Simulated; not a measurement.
**TaS2, one cell by several methods**

```
Ta S
1.0
     3.35000    0.01675    0.01675
    -1.66050    2.89281    0.00613
     0.02930    0.02930    5.86000
Ta S
1 2
Direct
  0.00000 0.00000 0.00000
  0.33333 0.66667 0.25000
  0.66667 0.33333 0.75000
```

Atom numbers follow the list: Ta1, S2, S3.

The cell comes from COD entry 1537360, which wasn't checked; take it as a given geometry. It differs from other determinations. The listed cell was then made from it by scaling, straining or moving an atom.

Spin polarisation is left out, and whether a magnetic state lies lower isn't shown here.

Spin–orbit coupling is left out, though it moves levels of the heavy atoms by tenths of an eV or more.

All numbers are computed: DFT, PBE, PAW with the program's default frozen-core files, scalar-relativistic; DFT, PBE, all-electron PAW with datasets made for the crystal, scalar-relativistic; DFT, PBE, all-electron LAPW, scalar-relativistic.

For PAW: a Γ-centred 9×9×5 k mesh, Fermi–Dirac smearing of 0.03 eV, cutoff 420 eV, no spin polarisation. The crystal-made all-electron datasets (AE datasets) take a cutoff of 420 eV at this cell. LAPW targets a basis error of 1 meV/atom. The runs share mesh, smearing and spin set-up. Plane-wave (PAW) pressures include the program's estimate of the Pulay term.

Stress and pressure are positive in compression.

The change that made this cell: equal xy, yz and zx engineering shear strains of +1 %.

| quantity | PAW | AE datasets | LAPW |
| --- | --- | --- | --- |
| pressure (GPa) | 9.16 | 9.15 | 9.15 |
| stress xx (GPa) | 8.14 | 8.13 | 8.14 |
| stress yy (GPa) | 6.94 | 6.94 | 6.95 |
| stress zz (GPa) | 12.40 | 12.37 | 12.38 |
| stress yz (GPa) | -1.15 | -1.15 | -1.15 |
| stress xz (GPa) | -0.59 | -0.59 | -0.59 |
| stress xy (GPa) | -0.15 | -0.15 | -0.15 |
| force on S2, z (eV/Å) | 1.238 | 1.234 | 1.234 |

PAW's pressure differs from the LAPW value by about 0.01 GPa or less. Datasets made for the crystal and LAPW share parts of one code, so their agreement isn't an independent check.

Timing: 3 timed runs behind this (inputs of 3 atoms) took 14 s to 2.1 min of wall time each, on one thread of Arm Neoverse V1. Launch command: `dft run input.yaml --threads 1 --pin off --max-ram 6144MiB --backend cpu --events-out ev --progress --plain --runs-dir out`. The hosts were shared, so the times are rough. The program was a development build.
